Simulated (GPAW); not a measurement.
Here is a GPAW 26.7.0 calculation.

Contents of run.py:

```python
from ase import Atoms
from ase.eos import EquationOfState
from ase.io import Trajectory
from ase.units import GPa
from gpaw import GPAW, PW

atoms = Atoms(['C', 'C'],
              cell=[[0.0, 1.78337, 1.78337],
                    [1.78337, 0.0, 1.78337],
                    [1.78337, 1.78337, 0.0]],
              scaled_positions=[[0.75, 0.75, 0.75],
                                [0.5, 0.5, 0.5]],
              pbc=True)

traj = Trajectory('eos.traj', 'w')
volumes, energies = [], []
for x in [0.94, 0.96, 0.98, 1.0, 1.02, 1.04, 1.06]:
    a = atoms.copy()
    a.set_cell(atoms.cell * x**(1 / 3), scale_atoms=True)
    calc = GPAW(mode=PW(800),
                xc='MGGA_X_MS2+GGA_C_REGTPSS',
                kpts={'size': (10, 10, 10), 'gamma': True},
                occupations={'name': 'fermi-dirac', 'width': 0.05},
                nbands=11,
                convergence={'density': 1e-05, 'energy': 1e-05},
                maxiter=150,
                txt=f'eos-{x:.2f}.txt')
    a.calc = calc
    energies.append(a.get_potential_energy(force_consistent=True))
    volumes.append(a.get_volume())
    p = -a.get_stress()[:3].mean() / GPa
    calc.write(f'eos-{x:.2f}.gpw')
    traj.write(a)
    print(f'{x:.2f} {volumes[-1]:10.4f} A^3 {energies[-1]:14.6f} eV {p:9.3f} GPa', flush=True)

v0, e0, B = EquationOfState(volumes, energies, eos='birchmurnaghan').fit()
print(f'V0 = {v0:.4f} A^3, E0 = {e0:.6f} eV, B0 = {B / GPa:.2f} GPa')
```

Potentials or basis: GPAW PAW data sets (gpaw-data 1.2.1), pw.

The run is started by

```console
$ OMP_NUM_THREADS=1 python run.py
```

(1) What does it give for the equilibrium volume?

(2) Predict the bulk modulus.

## Answers

(1) 5.60 Å³/atom (rough: see the caveat).

(2) 467 GPa (rough).

Caveat: the PAW data sets were made with another functional, which shifts forces and pressure a little.

Time and hardware: the MS2 equation of state behind this (2 atoms in its input) took 3.3 min on one thread of Intel Xeon Platinum 8488C (Sapphire Rapids). The host was shared with other jobs, which can slow a run.
